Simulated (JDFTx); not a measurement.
# TiSe2 (P-3m1) in JDFTx: reference runs

How does TiSe2 come out in PBE? The cell is run as given.

The COD entry that gives the cell may itself be a prediction, so a difference from it is no test against experiment.

Everything below comes from runs of JDFTx 1.7.0 (patched build). Logs are shortened: lines on timing, memory, paths and dates and some standing lists are left out, and cuts for length are marked. The log counts tension as positive stress, the text compression.

## (1) Starting point

Symmetry: P-3m1, No. 164, trigonal system. The conventional cell has a = 3.536 Å, b = 3.536 Å, c = 6.004 Å, α = 90.00°, β = 90.00°, γ = 120.00°. Se (site symmetry 3m) is surrounded by 3 Ti at 2.55 Å. Ti (site symmetry -3m) is surrounded by 6 Se at 2.55 Å.

## (2) Single point, PBE

Contents of TiSe2.in:

```
lattice \
    6.6820715767    -3.3410357883     0.0000000000 \
    0.0000000000     5.7868437353     0.0000000000 \
    0.0000000000     0.0000000000    11.3459156523
coords-type Lattice
ion Se     0.6666666667     0.3333333333     0.7448000000 1
ion Se     0.3333333333     0.6666666667     0.2552000000 1
ion Ti     0.0000000000     0.0000000000     0.0000000000 1

ion-species pseudo/Se.upf
ion-species pseudo/Ti.upf
elec-cutoff 43 344
elec-ex-corr gga-PBE
kpoint-folding 9 9 5
elec-smearing Fermi 0.0018374661
elec-n-bands 30
electronic-SCF nIterations 100 energyDiffThreshold 1e-09
electronic-minimize nIterations 30 energyDiffThreshold 1e-7
converge-empty-states yes
forces-output-coords Cartesian

dump-name run.$VAR
dump End Ecomponents EigStats BandEigs Kpoints Forces Stress
```

Potentials or basis: PseudoDojo-SR-PBE-0.5-standard.

Started as:

```console
> jdftx -c 1 -i TiSe2.in -o TiSe2.out
```

The log of the run:

```text
*************** JDFTx 1.7.0 (patched build) ***************

Input parsed successfully to the following command list (including defaults):
[... the input with its defaults ...]

---------- Setting up symmetries ----------

Found 24 point-group symmetries of the bravais lattice
Found 12 space-group symmetries with basis
Applied RMS atom displacement 3.14996e-10 bohrs to make symmetries exact.

---------- Initializing the Grid ----------
R =
[      6.68207     -3.34104            0  ]
[            0      5.78684            0  ]
[            0            0      11.3459  ]
unit cell volume = 438.725
G =
[   0.940305   0.542885         -0  ]
[          0    1.08577          0  ]
[          0         -0   0.553784  ]
Minimum fftbox size, Smin = [  56  56  96  ]
Chosen fftbox size, S = [  56  56  96  ]

---------- Initializing tighter grid for wavefunction operations ----------
R =
[      6.68207     -3.34104            0  ]
[            0      5.78684            0  ]
[            0            0      11.3459  ]
unit cell volume = 438.725
G =
[   0.940305   0.542885         -0  ]
[          0    1.08577          0  ]
[          0         -0   0.553784  ]
Minimum fftbox size, Smin = [  40  40  68  ]
Chosen fftbox size, S = [  40  40  70  ]

---------- Exchange Correlation functional ----------
Initalized PBE GGA exchange.
Initalized PBE GGA correlation.

---------- Setting up pseudopotentials ----------
Width of ionic core gaussian charges (only for fluid interactions / plotting) set to 0

Reading pseudopotential file 'pseudo/Se.upf':
  'Se' pseudopotential, 'PBE' functional
  Generated using ONCVPSP code by D. R. Hamann
  16 valence electrons, 3 orbitals, 6 projectors, 1001 radial grid points, with lMax = 2
    3D    l: 2   occupation: 10.0   eigenvalue: -1.952304
    4S    l: 0   occupation:  2.0   eigenvalue: -0.635300
    4P    l: 1   occupation:  4.0   eigenvalue: -0.239292
  Core radius for overlap checks: 1.83 bohrs.

Reading pseudopotential file 'pseudo/Ti.upf':
  'Ti' pseudopotential, 'PBE' functional
  Generated using ONCVPSP code by D. R. Hamann
  12 valence electrons, 4 orbitals, 6 projectors, 1001 radial grid points, with lMax = 2
    3S    l: 0   occupation:  2.0   eigenvalue: -2.301740
    3P    l: 1   occupation:  6.0   eigenvalue: -1.428110
    3D    l: 2   occupation:  2.0   eigenvalue: -0.156511
    4S    l: 0   occupation:  2.0   eigenvalue: -0.164159
  Core radius for overlap checks: 1.61 bohrs.

Initialized 2 species with 3 total atoms.

Folded 1 k-points by 9x9x5 to 405 k-points.

---------- Setting up k-points, bands, fillings ----------
Reduced to 50 k-points under symmetry.
Computing the number of bands and number of electrons
Calculating initial fillings.
nElectrons:  44.000000   nBands: 30   nStates: 50

----- Setting up reduced wavefunction bases (one per k-point) -----
average nbasis = 5908.205 , ideal nbasis = 5908.661

---------- Setting up ewald sum ----------
Optimum gaussian width for ewald sums = 2.524182 bohr.
Real space sum over 1521 unit cells with max indices [  6  6  4  ]
Reciprocal space sum over 2057 terms with max indices [  5  5  8  ]

---------- Allocating electronic variables ----------
Initializing wave functions:  linear combination of atomic orbitals
Note: number of bands (30) exceeds available atomic orbitals (28)
Se pseudo-atom occupations:   s ( 2 )  p ( 4 )  d ( 10 )
Ti pseudo-atom occupations:   s ( 2 2 )  p ( 6 )  d ( 2 )
	FillingsUpdate:  mu: +0.297523809  nElectrons: 44.000000
LCAOMinimize: Iter:   0  F: -280.9921725958432717  |grad|_K:  5.048e-03  alpha:  1.000e+00
	FillingsUpdate:  mu: +0.327665231  nElectrons: 44.000000
LCAOMinimize: Iter:   1  F: -281.0475935091569113  |grad|_K:  2.929e-03  alpha:  5.692e-02  linmin: -2.905e-01  cgtest:  9.024e-01
LCAOMinimize: Encountered beta<0, resetting CG.
[... 15 lines of inner loops ...]
LCAOMinimize: Iter:   8  F: -281.0694797952112367  |grad|_K:  2.066e-06  alpha:  2.237e-01  linmin:  8.274e-05  cgtest: -3.262e-04
	FillingsUpdate:  mu: +0.387844455  nElectrons: 44.000000
LCAOMinimize: Iter:   9  F: -281.0694798279411089  |grad|_K:  5.156e-07  alpha:  3.409e-01  linmin:  6.991e-05  cgtest: -3.021e-04
LCAOMinimize: Converged (|Delta F|<1.000000e-06 for 2 iters).

-------- Electronic minimization -----------
Will mix electronic density at each iteration.
	FillingsUpdate:  mu: +0.387844455  nElectrons: 44.000000
	FillingsUpdate:  mu: +0.376651442  nElectrons: 44.000000
SCF: Cycle:  0   F: -281.103966556149885   dF: -3.449e-02   |Residual|: 1.307e-01   |deigs|: 7.727e-02
	FillingsUpdate:  mu: +0.373240781  nElectrons: 44.000000
SCF: Cycle:  1   F: -281.162185986054851   dF: -5.822e-02   |Residual|: 6.527e-02   |deigs|: 1.388e-02
	FillingsUpdate:  mu: +0.364367782  nElectrons: 44.000000
SCF: Cycle:  2   F: -281.162332386053492   dF: -1.464e-04   |Residual|: 4.836e-02   |deigs|: 1.032e-02
	FillingsUpdate:  mu: +0.370222493  nElectrons: 44.000000
SCF: Cycle:  3   F: -281.171779467236718   dF: -9.447e-03   |Residual|: 1.606e-02   |deigs|: 5.830e-03
	FillingsUpdate:  mu: +0.370319240  nElectrons: 44.000000
SCF: Cycle:  4   F: -281.171872323664900   dF: -9.286e-05   |Residual|: 4.563e-03   |deigs|: 1.704e-03
	FillingsUpdate:  mu: +0.370488184  nElectrons: 44.000000
SCF: Cycle:  5   F: -281.171943758373061   dF: -7.143e-05   |Residual|: 2.243e-03   |deigs|: 2.026e-04
	FillingsUpdate:  mu: +0.370767006  nElectrons: 44.000000
SCF: Cycle:  6   F: -281.171946649719246   dF: -2.891e-06   |Residual|: 5.149e-04   |deigs|: 4.266e-04
	FillingsUpdate:  mu: +0.370789974  nElectrons: 44.000000
SCF: Cycle:  7   F: -281.171947225128690   dF: -5.754e-07   |Residual|: 2.917e-04   |deigs|: 2.923e-05
	FillingsUpdate:  mu: +0.370775463  nElectrons: 44.000000
SCF: Cycle:  8   F: -281.171947372362581   dF: -1.472e-07   |Residual|: 7.851e-05   |deigs|: 4.190e-05
	FillingsUpdate:  mu: +0.370780511  nElectrons: 44.000000
SCF: Cycle:  9   F: -281.171947406103641   dF: -3.374e-08   |Residual|: 4.127e-05   |deigs|: 2.170e-05
	FillingsUpdate:  mu: +0.370781388  nElectrons: 44.000000
SCF: Cycle: 10   F: -281.171947420689833   dF: -1.459e-08   |Residual|: 2.022e-05   |deigs|: 1.363e-05
	FillingsUpdate:  mu: +0.370782458  nElectrons: 44.000000
SCF: Cycle: 11   F: -281.171947425790677   dF: -5.101e-09   |Residual|: 1.401e-05   |deigs|: 1.095e-05
	FillingsUpdate:  mu: +0.370781911  nElectrons: 44.000000
SCF: Cycle: 12   F: -281.171947428662861   dF: -2.872e-09   |Residual|: 3.862e-06   |deigs|: 1.326e-05
	FillingsUpdate:  mu: +0.370781776  nElectrons: 44.000000
SCF: Cycle: 13   F: -281.171947429364025   dF: -7.012e-10   |Residual|: 2.520e-06   |deigs|: 7.001e-06
	FillingsUpdate:  mu: +0.370781666  nElectrons: 44.000000
SCF: Cycle: 14   F: -281.171947429933198   dF: -5.692e-10   |Residual|: 8.045e-07   |deigs|: 1.970e-05
SCF: Converged (|Delta E|<1.000000e-09 for 2 iters).

Setting wave functions to eigenvectors of Hamiltonian
Converging empty states (this may take a while): |deigs|: 9.572e-05

# Stress tensor in Cartesian coordinates [Eh/a0^3]:
[ -3.70394e-05            0            0  ]
[            0 -3.70394e-05            0  ]
[            0            0 -7.46995e-05  ]

# Ionic positions in lattice coordinates:
ion Se   0.666666666666667   0.333333333333333   0.744800000000000 1
ion Se   0.333333333333333   0.666666666666667   0.255200000000000 1
ion Ti   0.000000000000000  -0.000000000000000   0.000000000000000 1

# Forces in Cartesian coordinates:
force Se   0.000000000000000   0.000000000000000  -0.001424646269559 1
force Se   0.000000000000000  -0.000000000000000   0.001424646269559 1
force Ti  -0.000000000000000   0.000000000000000   0.000000000000000 1

# Energy components:
   Eewald =     -169.1441507157262265
       EH =       86.1415557044325624
     Eloc =     -236.4018033186255536
      Enl =     -105.4954901159310054
      Exc =      -57.1636372065398959
 Exc_core =       20.7785982585254700
       KE =      180.1132147101649537
-------------------------------------
     Etot =     -281.1717126836997522
       TS =        0.0002347462334638
-------------------------------------
        F =     -281.1719474299331978

IonicMinimize: Iter:   0  F: -281.171947429933198  |grad|_K:  6.716e-04
IonicMinimize: None of the convergence criteria satisfied after 0 iterations.

#--- Lowdin population analysis ---
# oxidation-state Se -0.274 -0.274
# oxidation-state Ti +0.696

Dumping 'run.eigStats' ...
	eMin: -1.746337 at state 2 ( [ +0.000000 +0.000000 +0.400000 ] spin 0 )
	HOMO: +0.369741 at state 21 ( [ +0.000000 +0.444444 -0.400000 ] spin 0 )
	mu  : +0.370781
	LUMO: +0.371668 at state 19 ( [ +0.000000 +0.444444 +0.200000 ] spin 0 )
	eMax: +0.716543 at state 0 ( [ +0.000000 +0.000000 +0.000000 ] spin 0 )
	HOMO-LUMO gap: +0.001926
	Optical gap  : +0.013497 at state 3 ( [ +0.000000 +0.111111 +0.000000 ] spin 0 )
Done!
```

It took 7.9 min on 1 thread of Arm Neoverse V1, shared host; peak memory 0.44 GiB.

What came out:

| Item | Value |
| --- | --- |
| Free energy | -7651.0785 eV |
| Pressure | 1.5 GPa |
| Largest force | 0.073 eV/Å |
| Band gap on the k mesh | none (metal or under the smearing width) |
| Loewdin charges | Se -0.27; Ti +0.70 e |

Forces in eV/Å, atoms in the order of the input:
```
Se   0.000  0.000 -0.073
Se   0.000  0.000  0.073
Ti   0.000  0.000  0.000
```

Levels at points of the mesh, in eV from the Fermi level:
| k point | band 20 | band 21 | band 22 | band 23 | band 24 | band 25 |
| --- | --- | --- | --- | --- | --- | --- |
| (0.00, 0.00, 0.00) | 0.18 | 0.46 | 0.46 | 0.46 | 0.46 | 0.65 |

Caveat: this functional lacks dispersion, which binds the layers, so the pressure and a relaxed spacing across them are unreliable.
